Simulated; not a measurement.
**Computed properties of CsBrF6 (R-3)**

All numbers come from a PAW code. Non-magnetic throughout; all numbers are computed.

The cell is an 8-atom cell of CsBrF6 started from a crystallographic database; cell and atoms were relaxed with r2SCAN. It is trigonal, R-3 (No. 148); a = 7.874 Å, c = 7.996 Å in the conventional setting, 17.89 Å³ an atom. Around Cs lie 12 F at 3.13–3.27 Å; around Br lie 6 F at 1.88 Å; around F lie 1 Br at 1.88 Å and 2 Cs at 3.13–3.27 Å.

```cif
data_structure
_symmetry_space_group_name_H-M 'R-3:H'
_symmetry_Int_Tables_number 148
_cell_length_a 7.8742
_cell_length_b 7.8742
_cell_length_c 7.9957
_cell_angle_alpha 90.000
_cell_angle_beta 90.000
_cell_angle_gamma 120.000
_cell_volume 429.34
loop_
_atom_site_label
_atom_site_type_symbol
_atom_site_symmetry_multiplicity
_atom_site_Wyckoff_symbol
_atom_site_fract_x
_atom_site_fract_y
_atom_site_fract_z
_atom_site_occupancy
Cs1 Cs 3 b 0.00000 0.00000 0.50000 1
Br1 Br 3 a 0.00000 0.00000 0.00000 1
F1 F 18 f 0.54741 0.82919 0.52878 1
```

On this one geometry the levels give:
```
  level  k mesh  gap (eV)    kind  edges  least direct gap (eV)
    PBE   6×6×6      4.10  direct      L                   4.10
PBE+SOC   6×6×6      3.88  direct      L                   3.88
 r2SCAN   6×6×6      4.33  direct      L                   4.33
  HSE06   4×4×4      5.26  direct      L                   5.26
   PBE0   4×4×4      6.02  direct      L                   6.02
```
PBE: smearing of 0.02 eV; the others have fixed occupations.
Wave cutoffs: 420 eV, 500 eV (r2SCAN).

The HSE06 gap is direct at L: 5.26 eV. Spin-orbit coupling changes the PBE gap by -0.214 eV, to 3.88 eV.

r2SCAN covers 20 % of the step from PBE to HSE06. Spin-orbit coupling moves the least or the direct gap by up to 0.21 eV, so it has to be included where a tenth of an eV counts. Among these functionals the gap stays direct.

r2SCAN (ground state on 4×4×4): The clamped-ion dielectric constant comes out as 2.36 along x and y, 2.42 along z. Born charges, averaged over directions: Cs +1.42, Br +4.55, F -0.99 e. The program notes that the ground state's band table doesn't vouch for all the bands that the response reads.

Only the levels marked +SOC include spin-orbit coupling.

The meshes of the hybrids are coarse, so their gaps aren't converged to the digits shown.

Timing: 8 timed runs behind this (inputs of 8 atoms) took 6.8 to 55 s of wall time each (median 34 s), on 2 threads of AMD EPYC 7R13 (Zen 3), plus one NVIDIA H100 GPU for 4 of the runs. Of these: PBE band structure, 6.8 s on 2 threads; r2SCAN single point, 12 s on 2 threads; PBE relaxation, 30 s on 2 threads; PBE0 single point, 39 s on one NVIDIA H100 GPU, with 2 threads; HSE06 single point, 47 s on one NVIDIA H100 GPU, with 2 threads; r2SCAN relaxation, 53 s on 2 threads. The times give a sense of scale, and aren't a controlled comparison. The hosts were shared with other jobs. The program was a development build.
